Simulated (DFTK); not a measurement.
# TaC under changes of volume

One of the cells (10.985 Å³/atom); the others are scaled copies at fixed shape and fractional positions:

```xyz
2
Lattice="0.0000 2.2230 2.2230 2.2230 0.0000 2.2230 2.2230 2.2230 0.0000" Properties=species:S:1:pos:R:3 pbc="T T T"
Ta    0.0000    0.0000    0.0000
C     2.2230    2.2230    2.2230
```

* Program: DFTK 0.8.2
* Functional: LDA
* Potentials or basis: dojo.nc.sr.lda.v0_4_1.standard.upf (LDA)
* Cutoff: 1116 eV
* k mesh: 7 × 7 × 7
* Occupations: fermi-dirac, width 0.05 eV
* Spin: no spin polarisation

| volume (Å³/atom) | energy over the lowest point (meV/atom) | pressure (GPa) |
| --- | --- | --- |
| 10.326 | 14.45 | 13.4 |
| 10.546 | 1.77 | 5.1 |
| 10.766 | 0.00 | -2.5 |
| 10.985 | 8.04 | -9.3 |
| 11.205 | ? | ? |
| 11.425 | 49.70 | -20.8 |
| 11.645 | 81.61 | -25.8 |

Q: What does the run at 11.205 Å³/atom give?

A: Energy over the lowest point 24.90 meV/atom; pressure -15.4 GPa.

Worked out: A Birch-Murnaghan fit of order 3 (a polynomial in V^(-2/3)) to the other rows has its minimum at 10.69 Å³/atom with B0 = V·E''(V) = 360 GPa and B' = 4.3. It gives 24.90 meV/atom at 11.205 Å³/atom, against the run's 24.90, and -dE/dV = -15.3 GPa, against -15.4.

Energies are extrapolated to zero smearing.

Timing: 7 timed runs behind this (LDA single point; inputs of 2 atoms) took 13 to 17 s of wall time each (median 17 s), on one thread of Intel Xeon Platinum 8488C (Sapphire Rapids). Launch command: `julia --threads=1 run.jl`. The hosts were shared with other jobs, which can slow a run.
